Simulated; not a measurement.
Sn: the effect of target pressure

Sn:

```
Sn
1.0
    -1.72654    1.77555    2.33834
     1.72654   -1.77555    2.33834
     1.72654    1.77555   -2.33834
Sn
1
Direct
  0.00000 0.00000 0.00000
```

This isn't the form of Sn at room conditions, which is tetragonal (white tin).

Alike in all runs:

- Program: an electronic-structure code
- Task: relaxation of cell and atoms
- Functional: r2SCAN
- Potentials or basis: built-in PAW
- Cutoff: 500 eV (not typed: the program's choice for these potentials)
- k mesh: 11 × 11 × 11
- Occupations: fermi-dirac, width 0.05 eV
- Spin: no spin polarisation

Each run relaxes the cell or the atoms first.

```csv
target pressure,relaxed volume (Å³/atom)
0 GPa,27.35
2 GPa,26.36
5 GPa,25.20
10 GPa,?
20 GPa,21.71
30 GPa,20.33
```

Question: What does the run with target pressure 10 GPa give?

Answer: Relaxed volume 23.72 Å³/atom.

Worked out: In Murnaghan's law V^(-B') rises as a straight line in P. The other rows fit best with B' = 4.1, V0 = 27.33 Å³/atom and B0 = 52 GPa, which gives 23.72 Å³/atom at 10 GPa, against the run's 23.72.

Caveats: the plane-wave basis is chosen anew once the cell has moved, so the energies of steps on either side of that aren't comparable; the PAW data sets come from PBE, with cores solved anew for the run's functional, which leaves a small shift of forces and pressure; the volume moved by over 15 % (some runs).

Cost: 6 timed runs behind this (r2SCAN cell relaxation) took 37 to 76 s of wall time each (median 44 s), on 2 threads of Arm Neoverse V1. Launch command: `dft run input.yaml --threads 2 --pin off --max-ram 5632MiB --backend cpu --events-out ev --progress --plain --runs-dir out`. The hosts were shared, and the program was a development build.
